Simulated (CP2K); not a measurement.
The system is YZn.

```xyz
2
Lattice="3.5600 0.0000 0.0000 0.0000 3.5600 0.0000 0.0000 0.0000 3.5600" Properties=species:S:1:pos:R:3 pbc="T T T"
Y     0.0000    0.0000    0.0000
Zn    1.7800    1.7800    1.7800
```

Base run:

```yaml
Program: CP2K 2026.2
Functional: OLYP
Potentials_or_basis: POTENTIAL_UZH Y GTH-PBE-q11, Zn GTH-PBE-q12; TZVP-MOLOPT-PBE-GTH basis
Density_cutoff: 9184 eV
k_mesh: 8 × 8 × 8
Occupations: fermi-dirac, width 0.05 eV
Spin: no spin polarisation
```

Its results: band gap on the k mesh none (metal or under the smearing width); pressure 1.9 GPa.

Task: The run is repeated on the same cell with these changes: functional from OLYP to LDA. What comes out?

Result: Band gap on the k mesh none (metal or under the smearing width); pressure -4.0 GPa.

LDA binds more tightly than OLYP, so the same cell stands under less pressure.

Caveats: the potentials were made for another functional, which shifts forces and pressure; the basis of atomic orbitals isn't converged, which shifts pressures, moduli and gaps.

Wall times with 2 atoms in the input: LDA single point, 95 s; OLYP single point, 1.7 min. They ran on one thread of Arm Neoverse V2. Launch command: `OMP_NUM_THREADS=1 cp2k.psmp -i yzn_scf.inp -o yzn_scf.out`. This isn't a like-for-like benchmark. The hosts were shared, so the times are rough.
